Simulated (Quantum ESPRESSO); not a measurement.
**TlBi2 under changes of volume**

One of the cells (31.927 Å³/atom); the others are scaled copies at fixed shape and fractional positions:

```xyz
3
Lattice="5.7087 0.0000 0.0000 -2.8543 4.9438 0.0000 0.0000 0.0000 3.3938" Properties=species:S:1:pos:R:3 pbc="T T T"
Bi    0.0000    3.2959    1.6969
Bi    2.8543    1.6479    1.6969
Tl    0.0000    0.0000    0.0000
```

The cell is a database's computed one.

* Program: Quantum ESPRESSO 7.5
* Functional: PBEsol
* Potentials or basis: PseudoDojo 0.4.1 SR PBEsol standard
* Cutoff: 898 eV
* Density cutoff: 3592 eV
* k mesh: 6 × 6 × 8
* Occupations: fermi-dirac, width 0.05 eV
* Spin: no spin polarisation

```tsv
volume (Å³/atom)	energy over the lowest point (meV/atom)	pressure (GPa)
30.011	1.49	0.9
30.650	0.00	-0.2
31.289	2.41	-1.1
31.927	?	?
32.566	17.27	-2.6
33.204	29.00	-3.3
33.843	43.16	-3.8
```

**Question.** What does the run at 31.927 Å³/atom give?

**Answer.** Energy over the lowest point 8.29 meV/atom; pressure -1.9 GPa.

Worked out: A Birch-Murnaghan fit of order 3 (a polynomial in V^(-2/3)) to the other rows has its minimum at 30.56 Å³/atom with B0 = V·E''(V) = 48 GPa and B' = 4.6 at fixed shape and positions, which overstates the stiffness. It gives 8.29 meV/atom at 31.927 Å³/atom, against the run's 8.29, and -dE/dV = -1.9 GPa, against -1.9.

Energies are extrapolated to zero smearing.

Timing: 7 timed runs behind this (PBEsol single point; inputs of 3 atoms) took 44 to 47 s of wall time each (median 45 s), on 2 MPI ranks of Arm Neoverse V2. Launch command: `OMP_NUM_THREADS=1 mpirun -n 2 pw.x -nk 2 -in pw.in > pw.out`. The hosts were shared with other jobs, which can slow a run.
